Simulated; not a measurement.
Level of theory: DFT PBE, scalar-relativistic, plane waves, PAW. All cells share a 420 eV cutoff and Γ-centred k meshes spaced at most about 0.3 Å⁻¹ (about 0.25 or finer for metals, 2π included). Spin is collinear in cells that carry moments; the others ran without spin or lost their moments.

Temperature and zero-point effects are left out.

Two forms of ZrCoF₆ were relaxed alike.

1. (parallel moments up to 2.6 μB)

```yaml
crystal:
  lattice:
    - [2.89192, 1.66965, 4.66436]
    - [-2.89192, 1.66965, 4.66436]
    - [0.00000, -3.33930, 4.66436]
  atoms:
    - { symbol: Zr, position: [0.50000, 0.50000, 0.50000] }
    - { symbol: Co, position: [0.00000, 0.00000, 0.00000] }
    - { symbol: F, position: [0.25352, 0.74505, 0.75201] }
    - { symbol: F, position: [0.74505, 0.75201, 0.25352] }
    - { symbol: F, position: [0.75201, 0.25352, 0.74505] }
    - { symbol: F, position: [0.74648, 0.25495, 0.24799] }
    - { symbol: F, position: [0.25495, 0.24799, 0.74648] }
    - { symbol: F, position: [0.24799, 0.74648, 0.25495] }
```

2. (no moments)

```yaml
crystal:
  lattice:
    - [0.00000, 4.00244, 4.00244]
    - [4.00244, 0.00000, 4.00244]
    - [4.00244, 4.00244, 0.00000]
  atoms:
    - { symbol: Zr, position: [0.50000, 0.50000, 0.50000] }
    - { symbol: Co, position: [0.00000, 0.00000, 0.00000] }
    - { symbol: F, position: [0.75289, 0.24711, 0.24711] }
    - { symbol: F, position: [0.24711, 0.75289, 0.24711] }
    - { symbol: F, position: [0.24711, 0.75289, 0.75289] }
    - { symbol: F, position: [0.75289, 0.24711, 0.75289] }
    - { symbol: F, position: [0.24711, 0.24711, 0.75289] }
    - { symbol: F, position: [0.75289, 0.75289, 0.24711] }
```

Question: Which magnetic state is lower, and by how much?

Answer: Cell 1 is lower, by 168 meV/atom. The two are one arrangement of atoms in two magnetic states, so this is the energy between those states, with the strain that each brings. Cell 1 has space group R-3 (No. 148), 16.9 Å³/atom and a gap of 0.63 eV on its mesh; cell 2 has space group Fm-3m (No. 225), 16.0 Å³/atom and no gap. The lower one is the more open, so pressure narrows the difference. Origin: cell 1, reached from a cell as deposited in COD, among other starts; cell 2, invented.

Kohn–Sham gaps at this level usually fall short of measured ones. In such compounds of Co a zero gap at this level may well be an artefact, since no Hubbard U is applied. In Fm-3m an odd number of electrons in the primitive cell allows no gap without spin; a larger cell or a magnetic state could open one. Another magnetic order may lie lower.
